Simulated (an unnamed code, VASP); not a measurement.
# InAs in two plane-wave programs, part 2 of 2

Aim: how closely do two programs agree when they are given the same cell, functional and k mesh? The structure shown is the end of the unnamed-code relaxation below.

VASP 6.6.1 and the unnamed code.

So far: The starting structure; the unnamed code: relaxation, PBEsol; VASP: single point, PBEsol, pair 1; Differences.

### Step 6. VASP: single point, PBEsol, pair 2

Level of this step: PBEsol; plane waves and PAW (As, In_d) (VASP).

The same cell, functional, mesh and smearing now go to VASP, with its own data sets.

The input, INCAR:

```
SYSTEM = InAs
PREC = Accurate
ENCUT = 500
EDIFF = 1E-06
NELM = 120
ISMEAR = 1
SIGMA = 0.2
LREAL = .FALSE.
ALGO = Normal
GGA = PS
NBANDS = 15
LORBIT = 11
LWAVE = .FALSE.
LCHARG = .FALSE.
ISIF = 2
LASPH = .TRUE.
GGA_COMPAT = .FALSE.
EFERMI = MIDGAP
KPAR = 2
```

The input, POSCAR:

```
InAs
1.0
    0.0000000000      3.1044105116      2.9740709908
    3.1044105116      0.0000000000      2.9740709908
    3.1044105116      3.1044105116      0.0000000000
As In
1 1
Direct
    0.7500000000      0.7500000000      0.7500000000
    0.0000000000      0.0000000000      0.0000000000
```

The input, KPOINTS:

```
Automatic mesh
0
Gamma
12 12 12
0 0 0
```

The projector-augmented-wave data sets are As and In_d (PBE family, release 64).

On the command line:

```bash
> mpirun -np 2 vasp_std
```

Numbers of over 12 decimals in the logs are rounded to 6 here.

The log of the run:

```text
[banner, memory and clock lines left out]
running    2 mpi-ranks, on    1 nodes
[...]
[... a notice as in an earlier step ...]

 LDA part: xc-table for (Slater+PW92), standard interpolation
 POSCAR, INCAR and KPOINTS ok, starting setup
[...]
entering main loop
       N       E                     dE             d eps       ncg     rms          rms(c)
DAV:   1     0.111253334980E+03    0.11125E+03   -0.81439E+03  4926   0.124E+03
DAV:   2    -0.111379124027E+01   -0.11237E+03   -0.10820E+03  5303   0.297E+02
DAV:   3    -0.856745966906E+01   -0.74537E+01   -0.74138E+01  6304   0.778E+01
DAV:   4    -0.875826889511E+01   -0.19081E+00   -0.19075E+00  6097   0.140E+01
[...]
DAV:  10    -0.848127301778E+01   -0.63374E-04   -0.11415E-04  7676   0.147E-01    0.621E-02
DAV:  11    -0.848129174571E+01   -0.18728E-04   -0.53662E-05  5765   0.100E-01    0.468E-02
DAV:  12    -0.848129194832E+01   -0.20262E-06   -0.53008E-06  5417   0.241E-02
   1 F= -.84812919E+01 E0= -.84814586E+01  d E =0.499853E-03
```

Hardware: 2 MPI ranks of Intel Xeon Platinum 8375C at 2.90GHz (Ice Lake), shared host.

Parts of OUTCAR (step 6):

```text
  Total       -0.4633659     -0.4633659      0.0232269      0.0000000     -0.0000000     -0.0000000
  in kB      -12.9507524    -12.9507524      0.6491767      0.0000000     -0.0000000     -0.0000000
  external PRESSURE =      -8.4174427 kB  Pullay stress =       0.0000000 kB

 POSITION                                       TOTAL-FORCE (eV/Angst)
 -----------------------------------------------------------------------------------
      4.65662      4.65662      4.46111        -0.000000      0.000000      0.000000
      0.00000      0.00000      0.00000         0.000000     -0.000000     -0.000000
 -----------------------------------------------------------------------------------
    total drift:                               -0.000000     -0.000000     -0.000000

  FREE ENERGIE OF THE ION-ELECTRON SYSTEM (eV)
  ---------------------------------------------------
  free  energy   TOTEN  =        -8.4812919483 eV

  energy  without entropy=       -8.4817918017  energy(sigma->0) =       -8.48145857

[... 1 part as in an earlier step ...]

[... 2 further parts left out ...]
[key lines of the parts left out:]
E-fermi :   4.0826
```

The run ends at a pressure of -0.84 GPa.

### Step 7. Comparison

What differs besides the data sets and the points named for the pairs above, as far as they apply: the data sets hold 28 valence electrons in the unnamed code (on its PAW soft_1 files) and 18 in VASP. Total energies have different zeros and are not compared.

The two programs side by side:

| quantity | unnamed code | VASP | difference |
| --- | --- | --- | --- |
| pressure (GPa) | -0.91 | -0.84 | -0.07 |

### Step 8. The unnamed code: relaxation, PBEsol

This run makes the geometry at which the two programs are then compared. The cell compared in this pair holds 58.14 Å³, against 57.32 Å³ for the pair before.

The structure compared here is the end of the unnamed-code relaxation.

The input, input.yaml:

```yaml
crystal:
  lattice:
    - [0.0, 3.165281306, 2.9381791636]
    - [3.165281306, 0.0, 2.9381791636]
    - [3.165281306, 3.165281306, 0.0]
  atoms:
    - { symbol: As, position: [0.75, 0.75, 0.75] }
    - { symbol: In, position: [0.0, 0.0, 0.0] }
  conventional_axes: [[-1, 1, 1], [1, -1, 1], [1, 1, -1]]
kpoints:
  mp_grid: { grid: [12, 12, 12] }
hamiltonian:
  xc: pbesol
  pseudopotentials: { kind: paw, paw: { folder: soft_1 }, xc_functional: pbe }
scf:
  occupations: { method: methfessel_paxton, width: 0.2 }
output:
  forces: true
  stress: true
  eigenvalues: true
relax:
  adjacent_minimum: "off"
  f_tol: 0.001
  max_steps: 60
  cell: { stress_tol: 0.01, fix: [a, b, gamma] }
```

On the command line:

```bash
> dft run input.yaml --threads 4 --pin off --max-ram 10240MiB --backend cpu --events-out ev --progress --plain --runs-dir out
```

The log of the run:

```text
[...]
Crystal: 2 atoms, lattice volume = 58.875 Å³
Basis set: ecut = 420 eV, 1161 PW (Γ), exchange–correlation on 60×60×60 points (8 copies of the dense FFT grid, shifted against one another)
Bands: 18, of which v1, the nominal top of the filled ones, is band 14 counted from 1 (13 counted from 0)
Symmetry: 8 space group operations
[...]
k-points: 163 of 1728 (time reversal used)
[...]
k-point 162: bands = [... 10 lower, -2.7160, 1.5509, 4.4285, 4.4285, 8.1970, 8.3845, 15.7496, 15.7496]
--- Relaxed structure (3 steps of the walk, 3 accepted, 1 SCFs on fresh bases) ---
[...]
cell:  # Å, volume = 58.1437 Å³
    - [0, 3.165281306, 2.901669]
    - [3.165281306, 0, 2.901669]
    - [3.165281306, 3.165281306, 0]
  atoms:
    - { symbol: As, position: [0.75, 0.75, 0.75] }
    - { symbol: In, position: [0, 0, 0] }
[key lines of the parts left out:]
SCF converged after 6 iterations
Free energy (F): -10338.858991 eV
Fermi energy:    7.010407 eV
P = ⅓ Tr σ = -1.7102 GPa (-17.102 kbar)
```

Elapsed: 14 s, on 4 threads of Arm Neoverse V2, shared host; peak memory 0.52 GiB.

### Step 9. VASP: single point, PBEsol, pair 3

The same cell, functional, mesh and smearing now go to VASP, with its own data sets.

INCAR is that of step 6.

The input, POSCAR:

```
InAs
1.0
    0.0000000000      3.1652813060      2.9016692742
    3.1652813060      0.0000000000      2.9016692742
    3.1652813060      3.1652813060      0.0000000000
As In
1 1
Direct
    0.7500000000      0.7500000000      0.7500000000
    0.0000000000      0.0000000000      0.0000000000
```

KPOINTS is that of step 6.

On the command line:

```bash
> mpirun -np 2 vasp_std
```

The log of the run:

```text
[... set-up lines as in an earlier step ...]
 entering main loop
       N       E                     dE             d eps       ncg     rms          rms(c)
DAV:   1     0.110493354022E+03    0.11049E+03   -0.81091E+03  4919   0.123E+03
DAV:   2    -0.100476311708E+01   -0.11150E+03   -0.10714E+03  5289   0.295E+02
DAV:   3    -0.853714283109E+01   -0.75324E+01   -0.74926E+01  6388   0.780E+01
DAV:   4    -0.872755491319E+01   -0.19041E+00   -0.19035E+00  5817   0.141E+01
[...]
DAV:  10    -0.845417377102E+01   -0.54493E-04   -0.10694E-04  7606   0.135E-01    0.582E-02
DAV:  11    -0.845419146084E+01   -0.17690E-04   -0.50133E-05  5849   0.943E-02    0.412E-02
DAV:  12    -0.845419164306E+01   -0.18222E-06   -0.48116E-06  5338   0.222E-02
   1 F= -.84541916E+01 E0= -.84543584E+01  d E =0.500380E-03
```

Hardware: 2 MPI ranks of Intel Xeon Platinum 8375C at 2.90GHz (Ice Lake), shared host.

From OUTCAR (step 9):

```text
  Total       -0.9081888     -0.9081888      0.0205375      0.0000000      0.0000000      0.0000000
  in kB      -25.0255823    -25.0255823      0.5659205      0.0000000      0.0000000      0.0000000
  external PRESSURE =     -16.4950814 kB  Pullay stress =       0.0000000 kB

 POSITION                                       TOTAL-FORCE (eV/Angst)
 -----------------------------------------------------------------------------------
      4.74792      4.74792      4.35250        -0.000000     -0.000000     -0.000000
      0.00000      0.00000      0.00000         0.000000      0.000000      0.000000
 -----------------------------------------------------------------------------------
    total drift:                                0.000003      0.000003     -0.000001

  FREE ENERGIE OF THE ION-ELECTRON SYSTEM (eV)
  ---------------------------------------------------
  free  energy   TOTEN  =        -8.4541916431 eV

  energy  without entropy=       -8.4546920230  energy(sigma->0) =       -8.45435844

[... 1 part as in an earlier step ...]

[... 2 further parts left out ...]
[key lines of the parts left out:]
E-fermi :   3.9988
```

The run ends at a pressure of -1.65 GPa.

### Step 10. Differences

What differs besides the data sets and the points named for the pairs above, as far as they apply: the data sets hold 28 valence electrons in the unnamed code (on its PAW soft_1 files) and 18 in VASP. Total energies have different zeros and are not compared.

Compared:

| quantity | unnamed code | VASP | difference |
| --- | --- | --- | --- |
| pressure (GPa) | -1.71 | -1.65 | -0.06 |

### Step 11. Results

```
difference in pressure (single point, PBEsol, pair 1) : -0.072 GPa
difference in pressure (single point, PBEsol, pair 2) : -0.068 GPa
difference in pressure (single point, PBEsol, pair 3) : -0.061 GPa
```

The difference in pressure is -0.072 GPa (single point, PBEsol, pair 1), within the 1 GPa picked in this series as the mark of a large difference. The data sets hold unlike numbers of valence electrons (28 in the unnamed code and 18 in VASP), so part of the differences may come from the potentials. Such differences can come from data sets, numerical settings and the points named under the comparisons, not from the functional's error against experiment.

[Lines on the potential files, build, host, timing and source positions are cut from VASP's logs without a mark.]

[Logs are printed without paths, hosts, clocks, repeated set-up lines and the standing remarks that a program may print on its own settings, such as how far it seeks lower states.]

[Hosts, paths, dates, database ids (printed as entryN), source tags and the programs' standing remarks are cut or masked in the printed files.]

[VASP runs that did not converge can be left out without a line of their own.]
